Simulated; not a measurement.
Space group P6/mmm (No. 191). a = 4.795 Å, b = 4.795 Å, c = 3.022 Å, α = 90.00°, β = 90.00°, γ = 120.00°
```csv
atom,site,symmetry,x,y,z
Zr,1a,6/mmm,0.0000,0.0000,0.0000
Co,3g,mmm,0.5000,0.0000,0.5000
B,2c,-6m2,0.3333,0.6667,0.0000
```

Equation of state of this ZrCo₃B₂ structure (not necessarily the ground state), with shape and atoms relaxed at each volume where symmetry leaves them free. It has no gap at any of these volumes. Level of theory: DFT PBEsol, scalar-relativistic, plane waves, PAW.

Plane waves to 420 eV, a k mesh through Γ of 12×12×12 on the computed 6-atom cell and Gaussian smearing (0.10 eV); no spin polarisation.

```tsv
V (Å³/atom)	E − E(largest V) (meV/atom)	P (GPa)
8.826	79.29	44.56
9.127	8.91	30.70
9.428	-37.34	18.84
9.729	-62.95	8.70
10.030	-70.90	0.02
10.331	-63.73	-7.41
10.632	-43.65	-13.76
11.033	0.00	-20.80
```

Q: Fit a third-order Birch–Murnaghan equation to E(V).

A: V0 = 10.03 Å³/atom, B0 = 267 GPa, B0' = 4.2.

Wall time of the runs with 6 atoms in the input, where recorded: PBEsol fixed-volume relaxation (4 runs), 53 to 86 s each; PBEsol cell relaxation, 2.1 min. They ran on one thread of Arm Neoverse V1. This isn't a like-for-like benchmark. The hosts were shared, so the times are rough. The program was a development build.
